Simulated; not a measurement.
CaPd: enthalpy against pressure

CaPd, Pm-3m, a = 3.504 Å. The structure is a Materials Project entry; whether it is the stable form wasn't checked. The program: r2SCAN, PAW, 500 eV, Γ-centred 12×12×12 mesh on 2 atoms, Gaussian smearing 0.10 eV; no spin polarisation. Cell and atoms are relaxed at each pressure, and no other structure is tried, so the rows at high pressure may lie past a change of phase. y is the enthalpy over the state at zero pressure; there V0 = 21.504 Å³/atom. The pressures are the targets, met within 0.03 GPa.

| P (GPa) | y (eV/atom) |
| --- | --- |
| -2.0 | -0.2732 |
| 0.0 | 0.0000 |
| 2.0 | 0.2645 |
| 5.0 | ? |
| 10.0 | 1.2564 |
| 20.0 | 2.3920 |
| 40.0 | 4.4414 |

**Question.** Fit y = c1 P + c2 P² + c3 P³ to the other rows, say what c1 and c2 mean, and predict the missing value.

**Answer.** Least squares on the rows shown. y = 0.13350 P − 0.00083221 P² + 6.7689×10⁻⁶ P³. Since dH/dP = V, c1 is V0: 0.13350 eV/GPa × 160.2 = 21.387 Å³ against 21.504; c2 = −V0/(2B0) gives B0 = 80 GPa, where a Birch–Murnaghan fit to the volumes of the same runs (not shown) gives 62 GPa: a cubic over this range folds the higher terms into c2. At P = 5.0 the fit asked for gives 0.6475 eV/atom. The run gave 0.6475 eV/atom, the same to the digits shown.

The mesh isn't the same in all rows (12×12×12, 14×14×14).

Timing: 7 of the runs behind this (inputs of 2 atoms) took 26 to 47 s of wall time each (median 37 s), on one thread (processor not recorded). Among them: r2SCAN cell relaxation, 30 s. The program was a development build.
